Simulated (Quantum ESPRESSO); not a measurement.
A run of Quantum ESPRESSO 7.5:

File pw.in:

```
&CONTROL
  calculation = 'scf'
  prefix = 'pwscf'
  outdir = './tmp'
  pseudo_dir = './pseudo'
  tprnfor = .true.
  tstress = .true.
  disk_io = 'low'
/
&SYSTEM
  ibrav = 0
  nat = 3
  ntyp = 2
  ecutwfc = 72
  nbnd = 20
  input_dft = 'vdw-df-cx'
  occupations = 'smearing'
  smearing = 'fd'
  degauss = 0.00367493
/
&ELECTRONS
  conv_thr = 6d-10
  electron_maxstep = 120
  mixing_beta = 0.5
/
ATOMIC_SPECIES
Sn   118.7100 Sn.upf
S     32.0600 S.upf
CELL_PARAMETERS angstrom
   3.6390000000    0.0000000000    0.0000000000
  -1.8195000000    3.1514664444    0.0000000000
   0.0000000000    0.0000000000    5.8680000000
ATOMIC_POSITIONS crystal
Sn     0.0000000000    0.0000000000    0.0000000000
S      0.6666666667    0.3333333333    0.7500000000
S      0.3333333333    0.6666666667    0.2500000000
K_POINTS automatic
6 6 4 0 0 1
```

File relax.in:

```
&CONTROL
  calculation = 'relax'
  prefix = 'pwscf'
  outdir = './tmp'
  pseudo_dir = './pseudo'
  tprnfor = .true.
  tstress = .true.
  disk_io = 'low'
  nstep = 40
  forc_conv_thr = 0.0001
  etot_conv_thr = 1d-06
/
&SYSTEM
  ibrav = 0
  nat = 3
  ntyp = 2
  ecutwfc = 72
  nbnd = 20
  input_dft = 'vdw-df-cx'
  occupations = 'smearing'
  smearing = 'fd'
  degauss = 0.00367493
/
&ELECTRONS
  conv_thr = 6d-10
  electron_maxstep = 120
  mixing_beta = 0.5
/
&IONS
  ion_dynamics = 'bfgs'
/
ATOMIC_SPECIES
Sn   118.7100 Sn.upf
S     32.0600 S.upf
CELL_PARAMETERS angstrom
   3.6390000000    0.0000000000    0.0000000000
  -1.8195000000    3.1514664444    0.0000000000
   0.0000000000    0.0000000000    5.8680000000
ATOMIC_POSITIONS crystal
Sn     0.0000000000    0.0000000000    0.0000000000
S      0.6666666667    0.3333333333    0.7500000000
S      0.3333333333    0.6666666667    0.2500000000
K_POINTS automatic
6 6 4 0 0 1
```

File scf2.in:

```
&CONTROL
  calculation = 'scf'
  prefix = 'pwscf'
  outdir = './tmp'
  pseudo_dir = './pseudo'
  tprnfor = .true.
  tstress = .true.
  disk_io = 'low'
/
&SYSTEM
  ibrav = 0
  nat = 3
  ntyp = 2
  ecutwfc = 72
  nbnd = 20
  input_dft = 'vdw-df-cx'
  occupations = 'fixed'
/
&ELECTRONS
  conv_thr = 1d-13
  electron_maxstep = 120
  mixing_beta = 0.5
  startingpot = 'file'
  startingwfc = 'file'
/
ATOMIC_SPECIES
Sn   118.7100 Sn.upf
S     32.0600 S.upf
CELL_PARAMETERS angstrom
   3.6390000000    0.0000000000    0.0000000000
  -1.8195000000    3.1514664444    0.0000000000
   0.0000000000    0.0000000000    5.8680000000
ATOMIC_POSITIONS crystal
Sn     0.0000000000    0.0000000000    0.0000000000
S      0.6666666667    0.3333333333    0.7452681964
S      0.3333333333    0.6666666667    0.2547318036
K_POINTS automatic
6 6 4 0 0 1
```

Contents of ph.in:

```
phonons of SnS2
&INPUTPH
  prefix = 'pwscf'
  outdir = './tmp'
  tr2_ph = 1d-16
  fildyn = 'dyn'
  niter_ph = 60
  alpha_mix(1) = 0.7
  epsil = .true.
/
0.0000000000 0.0000000000 0.0000000000
```

dynmat.in

```
&INPUT
  fildyn = 'dyn'
  asr = 'crystal'
  lperm = .true.
  filout = 'dynmat.disp'
  fileig = 'dynmat.eig'
/
```

File dynmat_lo.in:

```
&INPUT
  fildyn = 'dyn'
  asr = 'crystal'
  filout = 'dynmat_lo.disp'
  fileig = 'dynmat_lo.eig'
  q(1) = 0
  q(2) = 0
  q(3) = 1
/
```

Potentials or basis: PseudoDojo 0.4.1 SR PBE standard.

Launch:

```console
$ OMP_NUM_THREADS=1 pw.x -in pw.in > pw.out
$ OMP_NUM_THREADS=1 pw.x -in relax.in > relax.out
$ OMP_NUM_THREADS=1 pw.x -in scf2.in > scf2.out
$ OMP_NUM_THREADS=1 ph.x -in ph.in > ph.out
$ OMP_NUM_THREADS=1 dynmat.x -in dynmat.in > dynmat.out
$ OMP_NUM_THREADS=1 dynmat.x -in dynmat_lo.in > dynmat_lo.out
```

Hardware: 1 thread of Arm Neoverse V2, on a shared host.

Problem. Estimate the wall time of this run.

Solution. It took 19 min on 1 thread of Arm Neoverse V2, on a shared host, peak memory 0.24 GiB. Counts: scf iterations 46, k pools 1, bands 20, ion steps 6, k points 20, g dense 37493.
